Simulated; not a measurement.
Zr under changes of volume

One of the cells (23.719 Å³/atom); the others are scaled copies at fixed shape and fractional positions:

```
Zr
1.0
    -1.81000    1.81000    1.81000
     1.81000   -1.81000    1.81000
     1.81000    1.81000   -1.81000
Zr
1
Direct
  0.00000 0.00000 0.00000
```

This isn't the form of Zr at room conditions, which is hcp.

| Property | Result |
| --- | --- |
| Program | unnamed code |
| Functional | LDA |
| Potentials or basis | built-in PAW |
| Cutoff | 420 eV (not typed: the program's choice for these potentials) |
| k mesh | 10 × 10 × 10 |
| Occupations | fermi-dirac, width 0.05 eV |
| Spin | no spin polarisation |

```csv
volume (Å³/atom),energy over the lowest point (meV/atom),pressure (GPa)
22.296,0.00,-5.4
22.770,18.80,-7.0
23.245,42.31,-8.5
23.719,69.89,-9.8
24.193,101.05,-11.0
24.668,135.47,-12.1
25.142,?,?
```

Problem. What does the run at 25.142 Å³/atom give?

Solution. Energy over the lowest point 172.94 meV/atom; pressure -13.1 GPa.

Worked out: A Birch-Murnaghan fit of order 3 (a polynomial in V^(-2/3)) to the other rows has no minimum within the range. It gives 172.59 meV/atom at 25.142 Å³/atom, against the run's 172.94, and -dE/dV = -13.0 GPa, against -13.1.

Energies are extrapolated to zero smearing.

Caveats: the PAW data sets come from PBE, with cores solved anew for the run's functional, which leaves a small shift of forces and pressure.

Run times: 7 timed runs behind this (LDA single point) needed 0.63 to 0.83 s of wall time each (median 0.69 s), on one thread of Intel Xeon at 2.3 GHz. Launch command: `dft run input.yaml --threads 1 --pin off --max-ram 3584MiB --backend cpu --events-out ev --progress --plain --runs-dir out`. The hosts were shared with other jobs. The program was a development build.
